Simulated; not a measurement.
Input of a run:

input.yaml

```yaml
crystal:
  lattice:
    - [5.186797, 0.0, 0.0]
    - [0.0, 8.464716, 0.0]
    - [-2.551056, 0.0, 4.561638]
  atoms:
    - { symbol: Si, position: [0.710899, 0.56358, 0.314319] }
    - { symbol: Si, position: [0.289101, 0.06358, 0.685681] }
    - { symbol: Si, position: [0.377582, 0.43879, 0.647607] }
    - { symbol: Si, position: [0.622418, 0.93879, 0.352393] }
    - { symbol: O, position: [0.666483, 0.751141, 0.334017] }
    - { symbol: O, position: [0.436291, 0.965108, 0.523759] }
    - { symbol: O, position: [0.559183, 0.512241, 0.973595] }
    - { symbol: O, position: [0.333517, 0.251141, 0.665983] }
    - { symbol: O, position: [0.563709, 0.465108, 0.476241] }
    - { symbol: O, position: [0.440817, 0.012241, 0.026405] }
    - { symbol: O, position: [0.061371, 0.526641, 0.470936] }
    - { symbol: O, position: [0.938629, 0.026641, 0.529064] }
hamiltonian:
  xc: lda
  pseudopotentials: { kind: paw }
kpoints:
  mp_grid: { grid: [6, 3, 6] }
scf:
  occupations: { method: fermi_dirac, width: 0.05 }
output:
  forces: true
  stress: true
  eigenvalues: true
relax:
  f_tol: 0.01
  max_steps: 40
  cell: { stress_tol: 0.05 }
```

Potentials or basis: built-in PAW.

The run is started by

```bash
$ dft run input.yaml --threads 4 --pin off --max-ram 11264MiB --backend cpu --events-out ev --progress --plain --runs-dir out
```

Task: Estimate the relaxed volume.

Result: 14.67 Å³/atom.

Task: Predict the band gap on the k mesh.

Result: 5.55 eV, direct.

Task: Predict the space group after relaxing (to 0.05 Å).

Result: C222_1 (No. 20).

Task: What does it give for the relaxed cell?

Result: a = 4.907 Å, b = 8.151 Å, c = 5.037 Å, α = 90.00°, β = 119.12°, γ = 90.00°.

Forces in eV/Å, atoms in the order of the input:
```
Si   0.001  0.002  0.001
Si  -0.001  0.002 -0.001
Si   0.001 -0.001 -0.001
Si  -0.001 -0.001  0.001
O    0.000  0.000  0.000
O    0.000  0.000 -0.001
O    0.005  0.000  0.000
O    0.000  0.000  0.000
O    0.000  0.000  0.001
O   -0.005  0.000  0.000
O    0.000  0.000  0.000
O    0.000  0.000  0.000
```

Caveat: odd divisions of the mesh miss points on the zone boundary, where band edges often lie, so the gap on the mesh can be too wide; the plane-wave basis is chosen anew once the cell has moved, so the energies of steps on either side of that aren't comparable; the pressure holds a Pulay correction of +0.7 GPa for the finite cutoff; the PAW data sets come from PBE, with cores solved anew for the run's functional, which leaves a small shift of forces and pressure. A hybrid or GW would open this gap; LDA tends to underestimate it.

Run time: the LDA cell relaxation behind this (12 atoms in its input) took 7.3 min of wall time on 4 threads of Arm Neoverse N1, with a peak memory of 0.63 GiB. The host was shared with other jobs. The program was a development build.
